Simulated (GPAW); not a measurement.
Crystal: HfB2.

```xyz
3
Lattice="3.1400 0.0000 0.0000 -1.5700 2.7193 0.0000 0.0000 0.0000 3.4800" Properties=species:S:1:pos:R:3 pbc="T T T"
Hf    0.0000    0.0000    0.0000
B     1.5700    0.9064    1.7400
B     0.0000    1.8129    1.7400
```

- Program: GPAW 26.7.0
- Task: relaxation of cell and atoms
- Functional: PBEsol
- Dispersion: D3
- Potentials or basis: PAW data sets generated in the run's folder for this functional
- Cutoff: 800 eV
- Basis: pw
- k mesh: 7 × 7 × 6
- Occupations: fermi-dirac, width 0.05 eV
- Spin: no spin polarisation

At the start: pressure -6.6 GPa; volume 9.90 Å³/atom.

**Question.** How do energy, volume and symmetry change on relaxing?

**Answer.** Over 6 steps the energy falls by 5.1 meV/atom and the volume is 9.66 Å³/atom (-2.5 %); space group P6/mmm (No. 191, to 0.05 Å).

The path:
| step | energy change (eV) | largest force (eV/Å) | pressure (GPa) | volume (Å³) |
| --- | --- | --- | --- | --- |
| 1 | 0.0000 | 0.0000 | -6.63 | 29.71 |
| 2 | -0.0062 | 0.0000 | -5.16 | 29.54 |
| 3 | -0.0150 | 0.0000 | 0.15 | 28.95 |
| 4 | -0.0150 | 0.0000 | 0.02 | 28.97 |
| 5 | -0.0151 | 0.0000 | -0.15 | 28.98 |
| 6 | -0.0152 | 0.0000 | -0.12 | 28.98 |

Final structure:
```
CELL_PARAMETERS angstrom
3.11714 0.00000 0.00000
-1.55857 2.69952 0.00000
0.00000 0.00000 3.44363
ATOMIC_POSITIONS crystal
Hf 0.00000 0.00000 0.00000
B 0.66667 0.33333 0.50000
B 0.33333 0.66667 0.50000
```

Caveat: the real-space grid changes only in steps as the cell moves; pairwise dispersion overbinds metals, which lowers pressure and volume.

Cost: the PBEsol+D3 cell relaxation behind this (3 atoms in its input) took 72 s (wall time) on one thread of Arm Neoverse V2. The host was shared with other jobs, which can slow a run.
